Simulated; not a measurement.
**Li3BN2 — coordination and Li-6 quadrupole coupling**

Cell: a Materials Project structure (computed, not necessarily an observed phase).

```cif
data_Li3BN2
_symmetry_space_group_name_H-M 'P2_1/c'
_symmetry_Int_Tables_number 14
_cell_length_a 5.0948
_cell_length_b 7.0189
_cell_length_c 6.7002
_cell_angle_alpha 90.000
_cell_angle_beta 112.897
_cell_angle_gamma 90.000
loop_
_atom_site_label
_atom_site_type_symbol
_atom_site_symmetry_multiplicity
_atom_site_Wyckoff_symbol
_atom_site_fract_x
_atom_site_fract_y
_atom_site_fract_z
Li1 Li 4 e 0.7502 0.5172 0.5018
Li5 Li 4 e 0.7484 0.9877 0.6236
Li9 Li 4 e 0.2569 0.7912 0.6872
B B 4 e 0.7852 0.6800 0.8238
N17 N 4 e 0.5649 0.5612 0.7812
N21 N 4 e 0.0071 0.7963 0.8661
```

One atom of each set is listed.

The numbers come from a DFT calculation (PBE, plane waves and PAW, scalar-relativistic, 420 eV cutoff, Γ-centred 6×4×5 k-points, Fermi–Dirac smearing 0.02 eV).

Q(Li-6) = -0.8080 mb.

Question: Rank these Li sites by |C_Q|, smallest first.
A. Li9: 4 N at 2.06–2.17 Å
B. Li1: 4 N at 1.97–2.42 Å; also 4 B at 2.39–3.23 Å, 8 Li at 2.50–3.07 Å, 2 N at 3.00–3.28 Å
C. Li5: 4 N at 2.00–2.49 Å; also 4 B at 2.40–3.18 Å, 7 Li at 2.43–3.03 Å, 2 N at 3.23–3.34 Å

Answer: A (0.002 MHz, η = 0.32), B (0.003 MHz, η = 0.63), C (0.004 MHz, η = 0.28).

Like point charges on the first shell alone (each adding as 1/d³) would give the same order, so the shape of the shell goes a long way to explain it.

The largest force is 0.4 eV/Å, so the atoms aren't at the calculated equilibrium and relaxing them would move these values. With these PAW files V_zz is typically within 2 to 3 % of all-electron values, but misses above 10 % occur on Li.

Run time: the run behind this (24 atoms in its input) took 26 s (wall time) on one thread of Intel Xeon 6975P-C (Granite Rapids). Launch command: `dft run input.yaml --threads 1 --pin off --max-ram 2560MiB --backend cpu --events-out ev --progress --plain --runs-dir out`. The host was shared, so the time is rough. The program was a development build.
